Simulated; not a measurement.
**Relaxing SrZn₂N₂**

Method: DFT PBE, scalar-relativistic, plane waves, PAW. Cutoff 420 eV, Γ-centred k mesh, Gaussian smearing, no spin polarisation in the final step.

This is the end of a relaxation of cell and atoms.

```
CELL_PARAMETERS angstrom
3.56520 0.00000 0.00000
-1.78260 3.08755 0.00000
0.00000 0.00000 6.26872
ATOMIC_POSITIONS crystal
Sr 0.00000 0.00000 0.50000
Zn 0.66667 0.33333 0.12912
Zn 0.33333 0.66667 0.87088
N 0.66667 0.33333 0.77467
N 0.33333 0.66667 0.22533
```

The zero of energy is the elements' standard structures at the same level (N₂ as a molecule); no fitted shifts are applied.

Question: What space group does it have?

Answer: P-3m1 (No. 164). Conventional cell: a = 3.565 Å, c = 6.269 Å. Around Sr lie 6 N at 2.68 Å; around Zn lie 4 N at 2.14–2.22 Å and 3 Zn at 2.62 Å; around N lie 4 Zn at 2.14–2.22 Å and 3 Sr at 2.68 Å.

Question: How far does it lie from the elements in energy?

Answer: -0.257 eV/atom.

Question: Is it a metal?

Answer: No, the gap on the 12×12×6 mesh is 0.46 eV.

The final run used a 12×12×6 mesh on its 5-atom cell and 0.02 eV smearing.

Cost: 2 runs of about 0.97 core-minutes in all, on Arm Neoverse V2 (shared hosts).